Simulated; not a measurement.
# ZnCdS2 (P-4m2), stationary points along a deformation path

These are results of an electronic-structure code, DFT PBEsol, scalar-relativistic, plane waves, PAW, not measurements. Settings: plane waves to 420 eV, k-mesh 8×8×6 (Γ-centred), Gaussian smearing 0.05 eV. No spin polarisation. Energies are free energies at this smearing, counted from the undisturbed cell; pressure is positive in compression.

Reference structure (as given, not relaxed at this level; it stands at -1.7 GPa, and it needn't be the usual structure):

```xyz
4
Lattice="3.9544 0.0000 0.0000 0.0000 3.9544 0.0000 0.0000 0.0000 5.7191" Properties=species:S:1:pos:R:3 pbc="T T T"
Zn    0.0000    0.0000    2.8596
Cd    1.9772    1.9772    0.0000
S     1.9772    0.0000    1.5809
S     0.0000    1.9772    4.1382
```

At fixed volume and fractional coordinates, lengths along (0.000, 0.000, 1.000) are scaled against those across it; ρ is that ratio over its starting value. V = 22.357 Å³/atom. Δσ is the stress along the axis less the mean stress across it (compression positive).

```
    ρ  ΔE (meV/atom)  Δσ (GPa) space group
0.850           28.3      3.57        P-4m2
0.920            7.4      2.02        P-4m2
1.000            0.0     -0.24        P-4m2
1.100           17.5     -3.93        P-4m2
1.200           67.0     -8.51        P-4m2
```

How does the stress give the slope of the energy, and where is the energy stationary?

Along the path d ln(length) is 2/3 d ln ρ on the axis and −1/3 d ln ρ across it, so dE/d ln ρ = −(2/3) V Δσ: the energy falls with ρ where Δσ is positive. Δσ vanishes or changes sign between ρ = 0.920 and 1.000, a minimum (near 0.99 by linear interpolation). Pairs of stationary points between two samples would go unseen, and could change a minimum read from distant neighbours into a maximum.

Integrate that slope from ρ = 1 to 1.200 by the trapezoid rule.

With V/N in Å³ and 1 eV/Å³ = 160.2 GPa the slopes at ρ = 1.000, 1.100, 1.200 are 22, 365, 792 meV/atom per unit of ln ρ. The steps add 18.5 + 50.3 = 68.8 meV/atom, against 67.0 from the energies; the trapezoid rule misses the curvature of the slope within each step.

Forces appear on the atoms along this scan, and letting them relax would lower the energy and soften the response.

Cost: 5 of the runs behind this (PBEsol single point; inputs of 4 atoms) took 12 s of wall time each, on one thread (processor not recorded). The program was a development build.
